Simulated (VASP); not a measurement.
SnF4:

```
Sn F
1.0
    -2.02500    2.02500    3.96500
     2.02500   -2.02500    3.96500
     2.02500    2.02500   -3.96500
Sn F
1 4
Direct
  0.00000 0.00000 0.00000
  0.23700 0.23700 0.00000
  0.76300 0.76300 0.00000
  0.50000 0.00000 0.50000
  0.00000 0.50000 0.50000
```

```yaml
Program: VASP 6.6.1
Task: relaxation of cell and atoms
Functional: PBE
Potentials_or_basis: VASP PAW PBE potentials, release 64 (Sn_d, F)
Cutoff: 520 eV
k_mesh: 9 × 9 × 9
Occupations: gaussian, width 0.1 eV
Spin: no spin polarisation
```

At the start: pressure 9.2 GPa; volume 13.01 Å³/atom.

**Question.** How do energy, volume and symmetry change on relaxing?

**Answer.** Over 18 steps the energy falls by 26.0 meV/atom and the volume is 14.25 Å³/atom (+9.5 %); space group I4/mmm (No. 139, to 0.05 Å).

The path:
| step | energy change (eV) | largest force (eV/Å) | pressure (GPa) | volume (Å³) |
| --- | --- | --- | --- | --- |
| 1 | 0.0000 | 0.8552 | 9.18 | 65.04 |
| 2 | 0.0336 | 1.6014 | -6.71 | 72.30 |
| 3 | -0.1014 | 0.4567 | 0.91 | 68.23 |
| 4 | -0.1198 | 0.0202 | -0.26 | 69.86 |
| 5 | -0.1222 | 0.1068 | -0.02 | 69.45 |
| 6 | -0.1231 | 0.0510 | 0.25 | 69.43 |
| 7 | -0.1239 | 0.0404 | 0.72 | 69.41 |
| 8 | -0.1243 | 0.0325 | 0.69 | 69.45 |
| 9 | -0.1253 | 0.0079 | 0.61 | 69.59 |
| 10 | -0.1268 | 0.0396 | 0.45 | 69.85 |
| 11 | -0.1280 | 0.1297 | 0.15 | 70.38 |
| 12 | -0.1287 | 0.1042 | 0.16 | 70.57 |
| 13 | -0.1296 | 0.0569 | 0.15 | 70.90 |
| 14 | -0.1296 | 0.0417 | 0.15 | 71.57 |
| 15 | -0.1299 | 0.0042 | 0.13 | 71.25 |
| 16 | -0.1299 | 0.0083 | 0.16 | 71.23 |
| 17 | -0.1300 | 0.0046 | 0.10 | 71.23 |
| 18 | -0.1301 | 0.0022 | 0.01 | 71.23 |

Final structure:
```yaml
crystal:
  lattice:
    - [-2.07680, 2.07680, 4.12866]
    - [2.07680, -2.07680, 4.12866]
    - [2.07680, 2.07680, -4.12866]
  atoms:
    - { symbol: Sn, position: [0.00000, 0.00000, 0.00000] }
    - { symbol: F, position: [0.23116, 0.23116, 0.00000] }
    - { symbol: F, position: [0.76884, 0.76884, 0.00000] }
    - { symbol: F, position: [0.50000, 0.00000, 0.50000] }
    - { symbol: F, position: [0.00000, 0.50000, 0.50000] }
```

The PBE cell relaxation behind this (5 atoms in its input) took 8.5 min of wall time on one MPI rank of Intel Xeon 6975P-C (Granite Rapids). Command: `mpirun -np 1 vasp_std > vasp.out`. The host was shared, so the time is rough.
